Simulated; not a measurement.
Level of theory: DFT PBE, scalar-relativistic, plane waves, PAW. Settings: cutoff 420 eV, Γ-centred meshes spaced at most about 0.3 Å⁻¹ (2π included), Gaussian smearing. No spin polarisation.

These are static total energies at zero pressure.

Two relaxed structures of SnSe:

A.

```xyz
4
Lattice="2.1482 -6.0380 0.0000 2.1482 6.0380 0.0000 0.0000 0.0000 4.3037" Properties=species:S:1:pos:R:3 pbc="T T T"
Sn    2.1482   -4.4644    1.0759
Sn    2.1482    4.4644    3.2278
Se    2.1482   -1.7289    1.0759
Se    2.1482    1.7289    3.2278
```

B.

```xyz
2
Lattice="0.0000 3.0308 3.0308 3.0308 0.0000 3.0308 3.0308 3.0308 0.0000" Properties=species:S:1:pos:R:3 pbc="T T T"
Sn    0.0000    0.0000    0.0000
Se    3.0308    3.0308    3.0308
```

Question: Which would you expect to be lower, and how large is the difference?

Answer: B is lower, by 8 meV/atom. A has space group Cmcm (No. 63), 27.9 Å³/atom and a gap of 0.39 eV on its mesh; B has the rock salt type, space group Fm-3m (No. 225), 27.8 Å³/atom and a gap of 0.49 eV. Counting Se atoms around Sn (those within 1.25 times the shortest such distance or 1.15 times the sum of covalent radii; a plus sign parts nearer from farther groups), A has Sn 1+4 and B has Sn 6. In A, around Sn lie 1 Se at 2.74 Å and 4 Se at 3.04 Å; around Se lie 1 Sn at 2.74 Å and 4 Sn at 3.04 Å. In B, Sn is surrounded by 6 Se at 3.03 Å; around Se lie 6 Sn at 3.03 Å. Origin: A, reached from a measured cell (COD); B, reached from a cell as deposited in COD, among other starts. The lowest form computed isn't among them: it has the GeS type, space group Pnma (No. 62), 28.3 Å³/atom, is reached from a Materials Project cell and lies 5 meV/atom below the best shown.

No dispersion correction is applied, so the spacing and binding between layers, chains or molecules are poorly described (Cmcm), and this can change margins and order among such cells. Kohn–Sham gaps at this level usually fall short of measured ones. Some candidate types were left out of the draw beforehand, so a known form may be missing.

Rock salt SnSe lies only 8 meV/atom below the Cmcm form, so two quite different Sn environments nearly balance. In B, Sn has six equal contacts. In A, one short bond of 2.74 Å and four longer ones go with a stereochemically active Sn 5s pair, stabilised by mixing of Sn 5p into the antibonding Sn 5s–Se 4p states. That gain probably only just fails to repay the lost octahedral p bonding. The GeS-type form distorts further and comes out lowest, in line with the known ground state. Cmcm is the high-temperature phase, favoured by vibrational entropy, so its higher static energy does not conflict with its appearance on heating.

The gap of 0.49 eV for B is suspect: rock salt SnSe is known as a topological crystalline insulator with a narrow, inverted gap near L. The mesh probably misses the band extrema there, and spin–orbit coupling, which opens the inverted gap, is absent. The order of the two gaps therefore supports no conclusion.
